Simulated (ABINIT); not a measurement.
Input of an ABINIT 10.8.3 (patched build) run:

The input run.abi:

```
pp_dirpath "./"
pseudos "Si.LDA_PW-JTH.xml, Mg.LDA_PW-JTH.xml"

acell 4.44475 3.617669 5.1292575344 Angstrom
rprim
     1.0000000000     0.0000000000     0.0000000000
     0.0000000000     1.0000000000     0.0000000000
    -0.3570688326     0.0000000000     0.9340780742
ntypat 2
znucl 14 12
natom 4
typat 1 1 2 2
xred
     0.8765380000     0.7500000000     0.8468560000
     0.1234620000     0.2500000000     0.1531440000
     0.3405780000     0.2500000000     0.7165220000
     0.6594220000     0.7500000000     0.2834780000
chkprim 0
chksymtnons 0
tolsym 1.0e-6

ecut 14.0
pawecutdg 28.0

kptopt 1
ngkpt 5 5 4
nshiftk 1
shiftk 0.0 0.0 0.0

ixc 7

nband 18
occopt 3
tsmear 0.05 eV

nstep 100
tolvrs 1.0e-9

iomode 3
prtwf 0
prtden 0
prteig 0
prtebands 0
prtvol 2
```

Potentials or basis: JTH PAW LDA v2.0.

Run with:

```console
$ abinit run.abi > log 2>&1
```

Task: What does it give for the band gap on the k mesh?

Result: None (metal or under the smearing width).

Task: Predict the largest force.

Result: 0.082 eV/Å.

Forces on the atoms (eV/Å):
```
Si   0.053  0.000  0.063
Si  -0.053  0.000 -0.063
Mg  -0.025  0.000 -0.016
Mg   0.025  0.000  0.016
```

Run time: the LDA single point behind this (4 atoms in its input) needed 47 s on one thread of Arm Neoverse V1. The host was shared, so the time is rough.
